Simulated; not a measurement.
# ZnIn2S4: ¹¹³In nuclear quadrupole resonance

Cell: a computed structure from the Materials Project (it need not be an observed phase).

Space group P-3m1 (No. 164); a = 3.9291, c = 28.2069 Å, γ = 120.00°.

| site | Wyckoff | site symmetry | x | y | z |
| --- | --- | --- | --- | --- | --- |
| Zn | 2d | 3m. | 0.3333 | 0.6667 | 0.5364 |
| In3 | 2d | 3m. | 0.3333 | 0.6667 | 0.1245 |
| In5 | 2c | 3m. | 0.0000 | 0.0000 | 0.7323 |
| S7 | 2d | 3m. | 0.6667 | 0.3333 | 0.5554 |
| S8 | 2d | 3m. | 0.3333 | 0.6667 | 0.2100 |
| S9 | 2d | 3m. | 0.6667 | 0.3333 | 0.0839 |
| S12 | 2d | 3m. | 0.6667 | 0.3333 | 0.3104 |

One atom of each set is listed.

The numbers come from a DFT calculation (PBE, plane waves and PAW, scalar-relativistic, 420 eV cutoff, Γ-centred 8×8×1 k-points, Fermi–Dirac smearing 0.02 eV).

¹¹³In: I = 9/2, Q = 761.0 mb (year-2017 value). Static lattice, zero field.

(1) At which frequencies do the ¹¹³In NQR lines lie?

(2) And for ¹¹⁵In (I = 9/2, Q = 772.0 mb) on In3?

Results:

(1) For I = 9/2 and η = 0 the lines are |C_Q|/24 times 1, 2, 3 and 4; η shifts the lowest up most.

```
site  atoms  V_zz (10²¹ V/m²)  C_Q (MHz)     η  line frequencies (MHz)
 In3      2             -9.82       -181  0.00  7.53, 15.1, 22.6, 30.1
 In5      2              7.92        146  0.00  6.07, 12.1, 18.2, 24.3
```

(2) C_Q scales with Q to -183 MHz, with lines at 7.64, 15.3, 22.9, 30.6 MHz.

An axis of threefold or higher order runs through In3 and In5, so V_zz lies along it and η is zero.

Without spin–orbit coupling (the program notes it for In) the gradients can shift by some per cent, and by up to a factor of two, as the program warns. With a gap of 0.4 eV on this mesh, the gradients can still move by some per cent as the k-mesh gets denser.

The run behind this (14 atoms in its input) needed 17 s (wall time) on one thread of Intel Xeon 6975P-C (Granite Rapids). Launch command: `dft run input.yaml --threads 1 --pin off --max-ram 2560MiB --backend cpu --events-out ev --progress --plain --runs-dir out`. The host was shared, so the time is rough. The program was a development build.
